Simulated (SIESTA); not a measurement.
A run of SIESTA 5.4.2 is set up as follows.

File run.py:

```python
from ase import Atoms
from ase.calculators.siesta import Siesta
from ase.units import Ry, GPa
from ase.optimize import LBFGS
from ase.filters import FrechetCellFilter

atoms = Atoms(
    ['Y', 'N'],
    cell=[
        [0.0, 2.647993, 2.647993],
        [2.647993, 0.0, 2.647993],
        [2.647993, 2.647993, 0.0],
    ],
    scaled_positions=[
        [0.0, 0.0, 0.0],
        [0.25, 0.25, 0.25],
    ],
    pbc=True,
)

fdf = {
    'SCFMustConverge': False,
    'OccupationFunction': 'FD',
    'ElectronicTemperature': '0.05 eV',
    'MaxSCFIterations': '120',
    'SCF.Mixer.Method': 'Pulay',
    'SCF.Mixer.Weight': '0.25',
    'SCF.Mixer.History': '8',
    'SCF.DM.Tolerance': '5.0e-05',
    'SCF.H.Tolerance': '1.0e-03 eV',
    'WriteForces': 'true',
    'Charge.Mulliken': 'end',
    'PAO.Basis': ['Y.1 5', 'n=4 0 2', '  3.677 0.000', 'n=5 0 2', '  9.467 0.000', 'n=4 1 2', '  4.308 0.000', 'n=5 1 1', '  9.467', 'n=4 2 2', '  8.361 0.000'],
}
calc = Siesta(
    label="YN",
    command="siesta < PREFIX.fdf > PREFIX.out",
    pseudo_path="pseudos",
    pseudo_qualifier="",
    xc=('GGA', 'PBE'),
    basis_set="DZP",
    mesh_cutoff=800 * Ry,
    energy_shift=0.003 * Ry,
    kpts=[9, 9, 9],
    spin="non-polarized",
    fdf_arguments=fdf,
)
atoms.calc = calc

opt = LBFGS(FrechetCellFilter(atoms), trajectory="relax.traj")
converged = opt.run(fmax=0.01, steps=40)
print("converged:", converged)
print("cell (A):", atoms.cell.cellpar().round(5))
print("scaled positions:")
print(atoms.get_scaled_positions().round(6))
print(f"energy = {atoms.get_potential_energy():.6f} eV")
free = atoms.get_potential_energy(force_consistent=True)
print(f"free energy = {free:.6f} eV")
print("forces (eV/A):")
print(atoms.get_forces(apply_constraint=False).round(6))
print("stress (GPa, Voigt order, tension positive):", (atoms.get_stress() / GPa).round(4))
```

Potentials or basis: PseudoDojo 0.4 standard (PBE files), DZP (energy shift 0.003 Ry; two zetas on semicore shells).

Launch:

```bash
$ python run.py
```

(1) Predict the space group after relaxing (to 0.05 Å).

(2) Estimate the relaxed volume.

Answers

(1) F-43m (No. 216).

(2) 18.70 Å³/atom.

Caveat: the basis of atomic orbitals isn't converged, which shifts pressures, moduli and gaps.

Time and hardware: the PBE cell relaxation behind this (2 atoms in its input) took 2.2 min of wall time on one thread of Intel Xeon 6975P-C (Granite Rapids). The host was shared with other jobs.
